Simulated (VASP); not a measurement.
Crystal: MgCd.

```
Mg Cd
1.0
     5.00510    0.00000    0.00000
     0.00000    3.22710    0.00000
     0.00000    0.00000    5.27700
Mg Cd
2 2
Direct
  0.25000 0.50000 0.68200
  0.75000 0.50000 0.31800
  0.25000 0.00000 0.17700
  0.75000 0.00000 0.82300
```

```yaml
Program: VASP 6.6.1
Task: relaxation of cell and atoms
Functional: PBE
Potentials_or_basis: VASP PAW PBE potentials, release 64 (Mg, Cd)
Cutoff: 520 eV
k_mesh: 7 × 11 × 7
Occupations: gaussian, width 0.1 eV
Spin: no spin polarisation
```

At the start: pressure 0.7 GPa; volume 21.31 Å³/atom.

**Question.** How do energy, volume and symmetry change on relaxing?

**Answer.** Over 14 steps the energy falls by 2.2 meV/atom and the volume is 21.61 Å³/atom (+1.4 %); space group Pmma (No. 51, to 0.05 Å).

The path:
| step | energy change (eV) | largest force (eV/Å) | pressure (GPa) | volume (Å³) |
| --- | --- | --- | --- | --- |
| 1 | 0.0000 | 0.0752 | 0.65 | 85.23 |
| 2 | -0.0047 | 0.0520 | 0.06 | 86.31 |
| 3 | -0.0054 | 0.0398 | -0.31 | 87.02 |
| 4 | -0.0074 | 0.0272 | -0.23 | 86.87 |
| 5 | -0.0085 | 0.0126 | -0.10 | 86.64 |
| 6 | -0.0085 | 0.0134 | -0.15 | 86.69 |
| 7 | -0.0085 | 0.0125 | -0.13 | 86.68 |
| 8 | -0.0087 | 0.0117 | 0.01 | 86.38 |
| 9 | -0.0087 | 0.0120 | 0.06 | 86.30 |
| 10 | -0.0087 | 0.0119 | 0.04 | 86.35 |
| 11 | -0.0087 | 0.0121 | 0.03 | 86.37 |
| 12 | -0.0087 | 0.0121 | 0.03 | 86.37 |
| 13 | -0.0088 | 0.0109 | 0.02 | 86.39 |
| 14 | -0.0089 | 0.0077 | -0.02 | 86.45 |

Final structure:
```cif
data_structure
_symmetry_space_group_name_H-M 'P 1'
_symmetry_Int_Tables_number 1
_cell_length_a 5.0949
_cell_length_b 3.1901
_cell_length_c 5.3187
_cell_angle_alpha 90.000
_cell_angle_beta 90.000
_cell_angle_gamma 90.000
_cell_volume 86.45
loop_
_atom_site_label
_atom_site_type_symbol
_atom_site_fract_x
_atom_site_fract_y
_atom_site_fract_z
_atom_site_occupancy
Mg1 Mg 0.25000 0.50000 0.68206 1
Mg2 Mg 0.75000 0.50000 0.31794 1
Cd1 Cd 0.25000 0.00000 0.18053 1
Cd2 Cd 0.75000 0.00000 0.81947 1
```

Run time: the PBE cell relaxation behind this (4 atoms in its input) took 5.1 min of wall time on one MPI rank of Intel Xeon 6975P-C (Granite Rapids). The command was `mpirun -np 1 vasp_std > vasp.out`. The host was shared, so the time is rough.
